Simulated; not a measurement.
**LaH₂**

```yaml
crystal:
  lattice:
    - [0.00000, 2.82817, 2.82817]
    - [2.82817, 0.00000, 2.82817]
    - [2.82817, 2.82817, 0.00000]
  atoms:
    - { symbol: La, position: [0.00000, 0.00000, 0.00000] }
    - { symbol: H, position: [0.75000, 0.75000, 0.75000] }
    - { symbol: H, position: [0.25000, 0.25000, 0.25000] }
```

Atom numbers follow the list: La1, H2, H3.

The cell is the one relaxed in the Materials Project (mp-24153), not relaxed further here; entries there can be hypothetical.

No spin–orbit coupling, which matters for the heavy atoms here.

Methods: DFT, r2SCAN, all-electron LAPW, scalar-relativistic; DFT, r2SCAN, PAW with the program's default frozen-core files, scalar-relativistic.

For LAPW: a Γ-centred 10×10×10 k mesh, Fermi–Dirac smearing of 0.05 eV, basis error target 1 meV/atom, no spin polarisation. PAW takes a cutoff of 500 eV at this cell (files made with PBE, cores remade for this functional). The runs share mesh, smearing and spin set-up. Values come from LAPW unless marked.

```yaml
Density_of_states_at_the_Fermi_level_0.2_eV_bin: 0.95 states/eV per cell
Band_gap: "none: with an odd electron count and no spin polarisation the bands can't all be full, a metal in this set-up (spin order or a larger cell could open a gap)"
Pressure_at_this_cell: 0.37 GPa
Volume_per_atom: 101.8 bohr³
```

(1) Give the computed value. Löwdin charges (with 0.02 e of the cell spilling out of the atomic basis, so their sizes and signs hang on that basis).

(2) Give the computed value. Bader charges (from the PAW run).

Answers

(1) La1 0.46, H2 -0.22 e.

(2) La1 +1.58, H2 -0.79 e.

Of two timed runs behind this (inputs of 3 atoms), the shorter needed 17 s of wall time and the longer 20 s, on one thread of Arm Neoverse V1. Launch command: `dft run input.yaml --threads 1 --pin off --max-ram 4096MiB --backend cpu --events-out ev --progress --plain --runs-dir out`. The hosts were shared, so the times are rough. The program was a development build.
